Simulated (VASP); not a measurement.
A run of VASP 6.6.1 is set up as follows.

The input INCAR:

```
SYSTEM = NbB2
  PREC = Accurate
  ENCUT = 520
  EDIFF = 1E-6
  ISMEAR = 0
  SIGMA = 0.1
  LREAL = .False.
  LASPH = .True.
  NELM = 100
  ALGO = Normal
  ISIF = 2
  LWAVE = .False.
  LCHARG = .False.
  GGA = PS
  NBANDS = 16
```

Contents of KPOINTS:

```
Automatic mesh
0
Gamma
  15 15 12
  0 0 0
```

Contents of POSCAR:

```
NbB2
1.0
    3.0944435777      0.0000000000      0.0000000000
   -1.5472217888      2.6798667489      0.0000000000
    0.0000000000      0.0000000000      3.2915430420
Nb B
1 2
Direct
    0.0000000000      0.0000000000      0.0000000000
    0.3333333333      0.6666666667      0.5000000000
    0.6666666667      0.3333333333      0.5000000000
```

Potentials or basis: VASP PAW PBE potentials, release 64 (Nb_sv, B).

Launch:

```console
$ cat potpaw_PBE.64/Nb_sv/POTCAR potpaw_PBE.64/B/POTCAR > POTCAR
$ mpirun -np 1 vasp_std > vasp.out
```

**Question.** Predict the pressure.

**Answer.** -0.2 GPa.

**Question.** Estimate the band gap on the k mesh.

**Answer.** None (metal or under the smearing width).

Stress tensor (GPa, compression positive):
```
-0.09  0.00  0.00
 0.00 -0.09  0.00
 0.00  0.00 -0.35
```

Caveat: the PAW data sets were made with another functional, which shifts forces and pressure a little.

Time and hardware: the PBEsol single point behind this (3 atoms in its input) took 25 s of wall time on one MPI rank of Intel Xeon 6975P-C (Granite Rapids). The host was shared, so the time is rough.
